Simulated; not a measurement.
Level of theory: DFT PBE, scalar-relativistic, plane waves, PAW. Settings: cutoff 420 eV, Γ-centred meshes spaced at most about 0.3 Å⁻¹, and about 0.25 Å⁻¹ or finer for metals (2π included), Gaussian smearing. No spin polarisation.

These are static total energies at zero pressure.

Task: Order these relaxed structures of P4Ru by energy, lowest first, with the energy over the lowest of them.
A.

Space group F-43m (No. 216). a = 8.312 Å, b = 8.312 Å, c = 8.312 Å, α = 90.00°, β = 90.00°, γ = 90.00°
```csv
atom,site,symmetry,x,y,z
P,16e,.3m,0.1532,0.3468,0.6532
Ru,4a,-43m,0.0000,0.0000,0.0000
```

B.

Space group Cmmm (No. 65). a = 4.477 Å, b = 7.669 Å, c = 4.290 Å, α = 90.00°, β = 90.00°, γ = 90.00°
```json
{"atom": "P", "site": "4i", "symmetry": "m2m", "x": "0.5000", "y": "0.1538", "z": "0.0000"}
{"atom": "P", "site": "4j", "symmetry": "m2m", "x": "0.5000", "y": "0.3008", "z": "0.5000"}
{"atom": "Ru", "site": "2a", "symmetry": "mmm", "x": "0.0000", "y": "0.0000", "z": "0.0000"}
```

C.

Space group P-1 (No. 2). a = 4.745 Å, b = 7.201 Å, c = 7.580 Å, α = 111.20°, β = 90.37°, γ = 100.44°
| atom | site | symmetry | x | y | z |
| --- | --- | --- | --- | --- | --- |
| P | 2i | 1 | 0.5990 | 0.3681 | 0.9004 |
| P | 2i | 1 | 0.1768 | 0.1619 | 0.7856 |
| P | 2i | 1 | 0.2719 | 0.4277 | 0.4515 |
| P | 2i | 1 | 0.6595 | 0.0864 | 0.4376 |
| P | 2i | 1 | 0.2044 | 0.7039 | 0.8754 |
| P | 2i | 1 | 0.3910 | 0.1688 | 0.2311 |
| Ru | 1a | -1 | 0.0000 | 0.0000 | 0.0000 |
| Ru | 2i | 1 | 0.9414 | 0.3733 | 0.6713 |

Result: C (0 meV/atom), B (562 meV/atom), A (696 meV/atom). Counting P atoms around Ru (those within 1.25 times the shortest such distance or 1.15 times the sum of covalent radii): C has Ru 6; B has Ru 10; A has Ru 4. C holds P–P nets (shortest 2.17 Å); B holds P–P bonds in all directions (shortest 2.36 Å); A holds P–P units of three or more atoms (shortest 2.27 Å). Origin: A and B, invented; C, reached from a Materials Project cell.

Cells relaxed within their symmetry can be saddle points. Some structure types and database cells were kept out of the candidates from the start, so a known form may be missing.
